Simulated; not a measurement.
# ZrCu (P1): convergence with k mesh

Aim: find how far k mesh must go before the results for ZrCu settle, at r2SCAN. This setting moves, with any that are tied to it; all else stays.

All numbers are computed with an electronic-structure code; they aren't measurements. Logs are shortened: lines on timing, memory, paths and dates and some standing lists are left out, and cuts for length are marked.

## 1. The cell of the first run

The typed cell holds 2 atoms: a = 3.253 Å, b = 3.253 Å, c = 3.253 Å, α = 90.00°, β = 90.00°, γ = 90.00°.

The cell comes from a database or a generator and needn't be the stable form of this composition.

The cell isn't the ideal one: atoms moved at random, drawn with an rms of 0.05 Å.

## 2. With k mesh 3 × 3 × 3

File input.yaml:

```yaml
crystal:
  lattice:
    - [3.25266425, 0.0, 0.0]
    - [0.0, 3.25266425, 0.0]
    - [0.0, 0.0, 3.25266425]
  atoms:
    - { symbol: Zr, position: [0.497105, 0.488928, 0.493178] }
    - { symbol: Cu, position: [-0.017471, 0.000555, 0.004119] }
hamiltonian:
  xc: r2scan
  pseudopotentials: { kind: paw }
kpoints:
  mp_grid: { grid: [3, 3, 3] }
scf:
  occupations: { method: fermi_dirac, width: 0.05 }
output:
  forces: true
  stress: true
  eigenvalues: true
```

Potentials or basis: built-in PAW.

Launch:

```console
dft run input.yaml --threads 2 --pin off --max-ram 5632MiB --backend cpu --events-out ev --progress --plain --runs-dir out
```

Run time: 4.5 s. Hardware: 2 threads of Intel Xeon at 2.50GHz (Skylake/Cascade Lake), shared host; peak memory 0.39 GiB.

What came out:

* Free energy: -10826.6353 eV
* Pressure: -2.6 GPa
* Largest force: 0.262 eV/Å
* Band gap on the k mesh: none (metal or under the smearing width)

## 3. With k mesh 4 × 4 × 4

Changes to input.yaml since step 2:

```diff
@@ -12,3 +12,3 @@
 kpoints:
-  mp_grid: { grid: [3, 3, 3] }
+  mp_grid: { grid: [4, 4, 4] }
 scf:
```

Potentials or basis: built-in PAW.

Launch:

```console
dft run input.yaml --threads 2 --pin off --max-ram 5632MiB --backend cpu --events-out ev --progress --plain --runs-dir out
```

It took 6.1 s on 2 threads of Intel Xeon at 2.50GHz (Skylake/Cascade Lake), shared host; peak memory 0.41 GiB.

What came out:

| Quantity | Value |
| --- | --- |
| Free energy | -10826.4868 eV |
| Pressure | -0.8 GPa |
| Largest force | 0.234 eV/Å |
| Band gap on the k mesh | none (metal or under the smearing width) |

## 4. With k mesh 5 × 5 × 5

Changes to input.yaml since step 3:

```diff
@@ -12,3 +12,3 @@
 kpoints:
-  mp_grid: { grid: [4, 4, 4] }
+  mp_grid: { grid: [5, 5, 5] }
 scf:
```

Launch:

```console
dft run input.yaml --threads 2 --pin off --max-ram 5632MiB --backend cpu --events-out ev --progress --plain --runs-dir out
```

Run time: 8.6 s. Hardware: 2 threads of Intel Xeon at 2.50GHz (Skylake/Cascade Lake), shared host; peak memory 0.45 GiB.

What came out:

| Property | Result |
| --- | --- |
| Free energy | -10826.4614 eV |
| Pressure | 0.4 GPa |
| Largest force | 0.231 eV/Å |
| Band gap on the k mesh | none (metal or under the smearing width) |

## 5. With k mesh 6 × 6 × 6

Changes to input.yaml since step 4:

```diff
@@ -12,3 +12,3 @@
 kpoints:
-  mp_grid: { grid: [5, 5, 5] }
+  mp_grid: { grid: [6, 6, 6] }
 scf:
```

Launch:

```console
dft run input.yaml --threads 2 --pin off --max-ram 5632MiB --backend cpu --events-out ev --progress --plain --runs-dir out
```

Wall time 14 s (2 threads of Intel Xeon at 2.50GHz (Skylake/Cascade Lake), shared host); peak memory 0.49 GiB.

What came out:

```
Free energy            : -10826.4645 eV
Pressure               : 0.5 GPa
Largest force          : 0.263 eV/Å
Band gap on the k mesh : none (metal or under the smearing width)
```

## 6. With k mesh 7 × 7 × 7

Changes to input.yaml since step 5:

```diff
@@ -12,3 +12,3 @@
 kpoints:
-  mp_grid: { grid: [6, 6, 6] }
+  mp_grid: { grid: [7, 7, 7] }
 scf:
```

Potentials or basis: built-in PAW.

Launch:

```console
dft run input.yaml --threads 2 --pin off --max-ram 5632MiB --backend cpu --events-out ev --progress --plain --runs-dir out
```

Run time: 20 s. Hardware: 2 threads of Intel Xeon at 2.50GHz (Skylake/Cascade Lake), shared host; peak memory 0.53 GiB.

It converged, with:

```yaml
Free_energy: -10826.4440 eV
Pressure: 0.7 GPa
Largest_force: 0.236 eV/Å
Band_gap_on_the_k_mesh: none (metal or under the smearing width)
```

## 7. With k mesh 9 × 9 × 9

Changes to input.yaml since step 6:

```diff
@@ -12,3 +12,3 @@
 kpoints:
-  mp_grid: { grid: [7, 7, 7] }
+  mp_grid: { grid: [9, 9, 9] }
 scf:
```

Launch:

```console
dft run input.yaml --threads 2 --pin off --max-ram 5632MiB --backend cpu --events-out ev --progress --plain --runs-dir out
```

Wall time 40 s (2 threads of Intel Xeon at 2.50GHz (Skylake/Cascade Lake), shared host); peak memory 0.68 GiB.

It converged, with:

| Item | Value |
| --- | --- |
| Free energy | -10826.4594 eV |
| Pressure | 0.3 GPa |
| Largest force | 0.235 eV/Å |
| Band gap on the k mesh | none (metal or under the smearing width) |

## 8. With k mesh 11 × 11 × 11

Changes to input.yaml since step 7:

```diff
@@ -12,3 +12,3 @@
 kpoints:
-  mp_grid: { grid: [9, 9, 9] }
+  mp_grid: { grid: [11, 11, 11] }
 scf:
```

Launch:

```console
dft run input.yaml --threads 2 --pin off --max-ram 5632MiB --backend cpu --events-out ev --progress --plain --runs-dir out
```

Run time: 71 s. Hardware: 2 threads of Intel Xeon at 2.50GHz (Skylake/Cascade Lake), shared host; peak memory 0.91 GiB.

It converged, with:

```yaml
Free_energy: -10826.4581 eV
Pressure: 0.4 GPa
Largest_force: 0.230 eV/Å
Band_gap_on_the_k_mesh: none (metal or under the smearing width)
```

## 9. With k mesh 13 × 13 × 13

Changes to input.yaml since step 8:

```diff
@@ -12,3 +12,3 @@
 kpoints:
-  mp_grid: { grid: [11, 11, 11] }
+  mp_grid: { grid: [13, 13, 13] }
 scf:
```

Potentials or basis: built-in PAW.

Launch:

```console
dft run input.yaml --threads 2 --pin off --max-ram 5632MiB --backend cpu --events-out ev --progress --plain --runs-dir out
```

The program printed:

```text
Warning: RAYON_NUM_THREADS=2 ignored (pool sized by the plan → 2); use --threads N
Engine: dft, x86_64-unknown-linux-gnu
Pseudopotentials: kind: paw
Pseudopotential: Zr, paw, valence charge 12, recommended cutoff 500 eV (meta_gga), Zr.paw
Pseudopotential: Cu, paw, valence charge 19, recommended cutoff 500 eV (meta_gga), Cu.paw
Functional definition: r2SCAN
  parameter k0 = 0.174
  parameter k1 = 0.065
  parameter a1 = 4.9479
  exchange = r2scan_x(k0 = k0, k1 = k1, a1 = a1)
  correlation = r2scan_c
Crystal: 2 atoms, lattice volume = 34.413 Å³
Basis set: ecut = 500 eV, 895 PW (Γ), exchange–correlation on 96×96×96 points (64 copies of the dense FFT grid, shifted against one another)
Bands: 20, of which v1, the nominal top of the filled ones, is band 16 counted from 1 (15 counted from 0)
Symmetry: 1 space group operations
Space group: P1 (ITA 1), of the structure as read, at distance tolerance 3.3e-5 Å
k-points: 1099 of 2197 (time reversal used)
Non-local potential: Zr, projectors of the file, l = 0: 3, l = 1: 2, l = 2: 2, l = 3: 2
Non-local potential: Cu, projectors of the file, l = 0: 3, l = 1: 2, l = 2: 3, l = 3: 1
PAW form: soft (Blöchl's): semilocal exchange-correlation on the pseudo side does not see the compensation charge
PAW frozen core: Zr, regenerated for the run's functional (the file was generated under x = pbe(κ = 0.804, μ = 0.2195149727645171), c = pbe(β = 0.06672455060314922))
PAW frozen core: Cu, regenerated for the run's functional (the file was generated under x = pbe(κ = 0.804, μ = 0.2195149727645171), c = pbe(β = 0.06672455060314922))
PAW one-centre angular grid: Zr, 590 points (default); XC on 160 Gauss nodes
PAW one-centre angular grid: Cu, 590 points (default); XC on 160 Gauss nodes
Initial density: superposition of atomic densities (neutral atoms: chi_scale 0, normalization atom), corrected by the library's trained network
Initial wavefunctions: pseudopotential atomic-orbital guess
Functional: x = r2scan, c = r2scan; τ floored in thin density (d = 2e-4 eV/Å³)
SCF iter   1: F=—  HF=-10826.483239 eV  |F-HF|=—  |Δ(HF+E_count)|=         —  Δρ=3.72e-2  dr2=3.68e-1  dr2_τ=6.56e-3  ethr=1.77e-3  ⟨swp⟩=4.0  Hψ=84583  notcnv=0
preconditioner: auto → none  [metal: Δε(μ)=0.003 eV  Ē_g=13.466 eV  σ=0.050 eV  W_gap=0.01  n_scr=6 (ndim 8)  ℏωp=29.0 eV  f_vac=0.000  D(μ)=2.95/eV (n_scr^D=32)  sad-step TF]
SCF iter   2: F=—  HF=-10826.509896 eV  |F-HF|=—  |Δ(HF+E_count)|=   2.67e-2  Δρ=3.19e-2  dr2=1.85e-1  dr2_τ=4.36e-3  ethr=1.19e-3  ⟨swp⟩=2.0  Hψ=43040  notcnv=0
SCF iter   3: F=—  HF=-10826.460374 eV  |F-HF|=—  |Δ(HF+E_count)|=   4.95e-2  Δρ=3.40e-3  dr2=3.74e-3  dr2_τ=2.80e-4  ethr=5.98e-4  ⟨swp⟩=2.0  Hψ=34759  notcnv=0
SCF iter   4: F=—  HF=-10826.459400 eV  |F-HF|=—  |Δ(HF+E_count)|=   9.74e-4  Δρ=1.65e-3  dr2=4.76e-4  dr2_τ=2.00e-5  ethr=1.21e-5  ⟨swp⟩=2.0  Hψ=36699  notcnv=0
SCF iter   5: F=—  HF=-10826.459496 eV  |F-HF|=—  |Δ(HF+E_count)|=   9.66e-5  Δρ=7.33e-4  dr2=9.40e-5  dr2_τ=5.43e-6  ethr=1.54e-6  ⟨swp⟩=2.0  Hψ=31579  notcnv=0
SCF iter   6: F=—  HF=-10826.459537 eV  |F-HF|=—  |Δ(HF+E_count)|=   4.07e-5  Δρ=3.41e-4  dr2=3.22e-5  dr2_τ=4.73e-7  ethr=3.03e-7  ⟨swp⟩=2.0  Hψ=29134  notcnv=0
SCF iter   7: F=—  HF=-10826.459532 eV  |F-HF|=—  |Δ(HF+E_count)|=   4.38e-6  Δρ=3.76e-5  dr2=3.13e-7  dr2_τ=7.49e-9  ethr=1.04e-7  ⟨swp⟩=2.1  Hψ=28491  notcnv=0
SCF iter   8: F=-10826.459533 eV  HF=-10826.459533 eV  |F-HF|=5.20e-10  |Δ(HF+E_count)|=   4.57e-8  Δρ=4.95e-6  dr2=6.50e-9  dr2_τ=8.12e-10  ethr=3.23e-10  ⟨swp⟩=5.4  Hψ=90873  notcnv=0
SCF 1 converged in 8 iterations: F = -10826.459533 eV  dr2 = 6.50e-9
SCF converged after 8 iterations
Free energy (F): -10826.459533 eV
Harris-Foulkes:  -10826.459533 eV  (|F-HF|=5.20e-10)
Internal energy: -10826.434947 eV  (E = F + TS)
E sigma→0 (E₀):  -10826.447240 eV
Entropy (-TS):   -0.024586 eV (-12.293 meV/atom)
Fermi energy:    15.253194 eV
--- Per-component energies (eV) ---
  E_band       = -510.729379
  E_kinetic    = 631.815206
  E_local      = -5392.295242  (includes V_loc(G=0)·N_el)
  E_nonlocal   = 469.371713
  E_hartree    = 2329.471687
  E_xc         = -239.709809
  E_vxc        = -336.616662  (∫ρ·V_xc dr)
  E_paw        = -4644.564096  (= ΣΔE_a)
  E_vpaw       = -563.771898  (= ΣTr[D̂ρ^β])
  E_aug_tail   = 0.000161  (compensation charges beyond the density's cutoff)
  E_vtau       = 21.825647  (kinetic-family band-sum trace: ∫τ·v_τ [+ j·A + Jᵃ·Aᵃ] dr)
  E_ewald      = -3980.058716
  E_core_change = -0.465850  (= ΣΔE_core)
  E_smearing   = -0.024586  (= −TS)
  E_closure    = -0.000000  (closes the sum)
  Σ components = -10826.459533   (vs F -10826.459533, Δ=0.00e0)
--- Forces (eV/Å), atoms counted from 1 ---
  atom   1  Zr    -0.16114405     0.12909741     0.12158791
  atom   2  Cu     0.16114414    -0.12909990    -0.12158889
  max |Σ_I F_I| component: 2.49e-6 eV/Å
--- Stress (GPa, compression-positive) ---
        0.306839      -0.092662      -0.087255
       -0.092662       0.315171       0.069840
       -0.087255       0.069840       0.316831
  P = ⅓ Tr σ = 0.3129 GPa (3.129 kbar)
--- Band table (eV; the first three rows and the last of 1099) ---
  k-point 0: bands = ["-101.5737", "-57.3798", "-57.3780", "-57.3770", "-35.3073", "-12.4186", "-12.4169", "-12.4160", "7.6051", "10.9103", "10.9132", "12.1207", "12.1289", "12.1291", "15.1723", "15.1769", "19.5029", "19.5031", "19.5039", "22.4765"]
  k-point 1: bands = ["-101.5737", "-57.3799", "-57.3781", "-57.3770", "-35.3047", "-12.4479", "-12.4154", "-12.4136", "7.7204", "10.9464", "10.9567", "12.1172", "12.1243", "12.1354", "15.1505", "15.1992", "19.1476", "19.1498", "19.4981", "22.0809"]
  k-point 2: bands = ["-101.5737", "-57.3801", "-57.3783", "-57.3770", "-35.2977", "-12.5311", "-12.4086", "-12.4068", "8.0570", "11.0434", "11.0800", "12.1059", "12.1121", "12.1552", "15.0849", "15.2213", "18.4371", "18.4423", "19.4813", "21.2602"]
  k-point 1098: bands = ["-101.5736", "-57.3810", "-57.3785", "-57.3780", "-35.2585", "-12.9086", "-12.4020", "-12.3988", "10.8170", "11.4460", "11.6103", "12.0132", "12.1726", "12.2173", "13.2346", "14.9107", "16.2722", "16.8529", "19.2005", "21.1851"]
```

Wall time 1.9 min (2 threads of Intel Xeon at 2.50GHz (Skylake/Cascade Lake), shared host); peak memory 1.2 GiB.

Results:

```yaml
Free_energy: -10826.4595 eV
Pressure: 0.3 GPa
Largest_force: 0.240 eV/Å
Band_gap_on_the_k_mesh: none (metal or under the smearing width)
```

## 10. Summary

| k mesh | energy less the tightest run, at zero smearing (meV/atom) | pressure (GPa) | largest force (eV/Å) | SCF cycles | CPU time (s) | peak memory (GiB) |
| --- | --- | --- | --- | --- | --- | --- |
| 3 × 3 × 3 | -92.86 | -2.61 | 0.262 | 9 | 8.2 | 0.39 |
| 4 × 4 × 4 | -16.05 | -0.80 | 0.234 | 9 | 11 | 0.41 |
| 5 × 5 × 5 | 2.23 | 0.35 | 0.231 | 8 | 16 | 0.45 |
| 6 × 6 × 6 | -1.99 | 0.51 | 0.263 | 8 | 27 | 0.49 |
| 7 × 7 × 7 | 8.32 | 0.66 | 0.236 | 8 | 39 | 0.53 |
| 9 × 9 × 9 | -0.47 | 0.30 | 0.235 | 8 | 79 | 0.68 |
| 11 × 11 × 11 | 0.54 | 0.36 | 0.230 | 8 | 140 | 0.91 |
| 13 × 13 × 13 | 0.00 | 0.31 | 0.240 | 8 | 230 | 1.2 |

Against the tightest run, the energy stays within 1 meV/atom from 9 × 9 × 9 on; the pressure stays within 0.1 GPa from 9 × 9 × 9 on. Not settled before the last step: the largest force (to 0.005 eV/Å). Meshes of other sizes hit other points, so gaps and Fermi surfaces needn't settle smoothly. The tightest run that finished is the yardstick and may itself not be fully converged.

Caveats: the PAW data sets come from PBE, with cores solved anew for the run's functional, which leaves a small shift of forces and pressure.
